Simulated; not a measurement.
**TaRu (Pm-3m), a vibration from a frozen displacement**

All numbers below come from DFT r2SCAN, scalar-relativistic, plane waves, PAW. The runs took a 500 eV cutoff, a Γ-centred 16×16×16 mesh and Gaussian smearing (0.15 eV). Spin–orbit coupling is left out, which matters for the heavy elements here. No spin polarisation. Energies are free energies at this smearing, counted from the undisturbed cell; pressure is positive in compression.

The undisturbed cell (as given, not relaxed at this level; it stands at -7.6 GPa, and it needn't be the usual structure):

```
Ta Ru
1.0
     3.18700    0.00000    0.00000
     0.00000    3.18700    0.00000
     0.00000    0.00000    3.18700
Ta Ru
1 1
Cartesian
  1.5935 1.5935 1.5935
  0.0000 0.0000 0.0000
```

Every Ru atom is moved by x along the Cartesian unit vector (-0.577, -0.577, -0.577); the cell and all other atoms stay fixed. The cell's volume is 32.37 Å³; the moved atoms weigh 101.070 u together and the others 180.948 u. Some rows repeat others by symmetry and weren't run.

| x (Å) | ΔE (meV/cell) | total force on the moved atoms along the move (eV/Å) | pressure (GPa) |
| --- | --- | --- | --- |
| -0.5000 | 794.25 | 4.2686 | 13.5864 |
| -0.4375 | 557.65 | 3.3186 | 8.0042 |
| -0.3750 | 376.08 | 2.5198 | 3.4162 |
| -0.3125 | 239.98 | 1.8554 | -0.2406 |
| -0.2500 | 141.60 | 1.3110 | -3.0521 |
| -0.1875 | 74.01 | 0.8685 | -5.1136 |
| -0.1250 | 31.09 | 0.5194 | -6.5218 |
| -0.0625 | 7.54 | 0.2435 | -7.3361 |
| 0.0000 | 0.00 | 0.0000 | -7.6041 |
| 0.0625 | 7.54 | -0.2435 | -7.3361 |
| 0.1250 | 31.09 | -0.5194 | -6.5218 |
| 0.1875 | 74.01 | -0.8685 | -5.1136 |
| 0.2500 | 141.60 | -1.3110 | -3.0521 |
| 0.3125 | 239.98 | -1.8554 | -0.2406 |
| 0.3750 | 376.08 | -2.5198 | 3.4162 |
| 0.4375 | 557.65 | -3.3186 | 8.0042 |
| 0.5000 | 794.25 | -4.2686 | 13.5864 |

What frequency belongs to this motion?

The force constant is k = −dF/dx = 3.896 eV/Å², from the parabola through x = -0.0625, 0 and 0.0625. In every cell the moved atoms swing against the rest, so the mass is μ = m₁m₂/(m₁ + m₂) = 64.848 u, and ν̃ = 521.5 cm⁻¹ × √(|k|/μ) = 128 cm⁻¹, at this cell's pressure of -7.6 GPa. To first order in x, and within 1 %, the force on every atom lies along the move and, within each of the two groups, in proportion to the atom's mass, so this is itself a mode at the zone centre of this cell.

How far does the harmonic law reach?

At x = -0.500 Å, kx²/2 = 487.05 meV against the computed 794.25 meV (+63.1 %): the well stiffens in this direction at large amplitude.

The pressure changes with x². What does that say about the frequency under compression?

With E = k(V)x²/2, k ∝ V^(−2γ) and x scaling with the cell as V^(1/3), P − P0 = −∂E/∂V = (2γ − 2/3) ΔE/V. At x = 0.1250 Å, V(P − P0) = 32.37 × 1.08229 / 160.2 eV = 218.67 meV and ΔE = 31.09 meV, so γ = 1/3 + V(P − P0)/(2ΔE) = 3.85. This is the Grüneisen parameter of the motion under uniform scaling of the cell: shrinking the cell evenly by 1 % in volume raises the frequency by about 3.85 %.

In a metal these slopes depend on the k mesh and the smearing.

The Ru sublattice sits in a single well against Ta, with a restoring force that stiffens steadily as the displacement grows. The move drives each Ru straight at one of its nearest Ta neighbours and away from the opposite one. Inversion symmetry cancels the odd terms, but the steep short-range repulsion on the compressed side outweighs the softening of the stretched contact and leaves a positive quartic term. The same repulsion, together with stronger d–d overlap at shorter distance, probably explains the large Grüneisen parameter. Since the cell is under tension, the mode should lie above 128 cm⁻¹ at the equilibrium volume.

Cubic symmetry makes the harmonic frequency the same for every direction of displacement, and metallic screening removes any LO–TO splitting, but the anharmonic stiffening may differ along other axes. The real mode's stability doesn't make the cubic phase the ground state: TaRu is known to transform martensitically to a tetragonal structure on cooling, and that instability involves a lattice strain which this fixed-cell displacement can't probe.

Cost: 9 of the runs behind this (r2SCAN single point; inputs of 2 atoms) took 6.6 to 32 s of wall time each (median 21 s), on one thread of Intel Xeon 6975P-C (Granite Rapids) or Intel Xeon Platinum 8488C (Sapphire Rapids). Launch command: `dft run input.yaml --threads 1 --pin off --max-ram 2560MiB --backend cpu --events-out ev --progress --plain --runs-dir out`. The hosts were shared, so the times are rough. The program was a development build.
